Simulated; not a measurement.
# Compressing MnPt$_{3}$: a fit and a missing row

MnPt$_{3}$, Pm-3m, a = 3.927 Å. The structure is a COD entry; whether it is the stable form wasn't checked. The program: PBE, PAW, 420 eV, Γ-centred 12×12×12 mesh on 4 atoms, Gaussian smearing 0.10 eV; collinear spin, largest moment 3.8 μB. Symmetry fixes shape and atoms, so the cell is only scaled; pressure is positive in compression.

```
V (Å³/atom) P (GPa)
     13.320        ?
     13.774    26.38
     14.228    15.91
     14.682     7.20
     15.136    -0.02
     15.590    -5.94
     16.044   -10.77
     16.650   -15.82
```

**Question.** Take V0 = 15.136 Å³/atom, count pressures from its P0 = -0.02 GPa, fit the third-order Birch–Murnaghan form to the other rows, and predict the missing pressure.

**Answer.** With the Eulerian strain f = ½[(V0/V)^(2/3) − 1] and y = (P − P0)/[3f(1 + 2f)^(5/2)], the form is the line y = B0 + 1.5 B0 (B0′ − 4) f. Rows (f, y): 0.03244, 231.8; 0.02105, 227.5; 0.01026, 223.0; -0.00975, 212.6; -0.01905, 207.3; -0.03079, 200.5. Means f = 0.0006933, y = 217.12; Σ(Δf)² = 0.003004, ΣΔfΔy = 1.498; the slope is their ratio. y = 216.8 + 498.7 f GPa, so B0 = 216.8 GPa and B0′ = 4 + 2 × (498.7)/(3 × 216.8) = 5.53. At V = 13.320, f = 0.04447, y = 238.98 and P = 39.43 GPa. The run gave 38.95 GPa, so the fit is 0.48 GPa too high, 0.88 % of the span of the series, against an rms of 0.06 GPa on the fitted rows. The row lies outside the fitted range. The points of y bend away from a line: a fourth-order term fitted to them gives P = 38.94 GPa at this row's volume (the line 39.43, the run 38.95).

Only parallel moments were tried here. Spin–orbit coupling is left out, which can shift energies with elements as heavy as these.

Wall times with 4 atoms in the input, where recorded: PBE single point (7 runs), 33 to 42 s each; PBE cell relaxation, 2.5 min. They ran on one thread of Arm Neoverse V2. Launch command: `dft run input.yaml --threads 1 --pin off --max-ram 2560MiB --backend cpu --events-out ev --progress --plain --runs-dir out`. The times give a sense of scale, and aren't a controlled comparison. The hosts were shared, and the program was a development build.
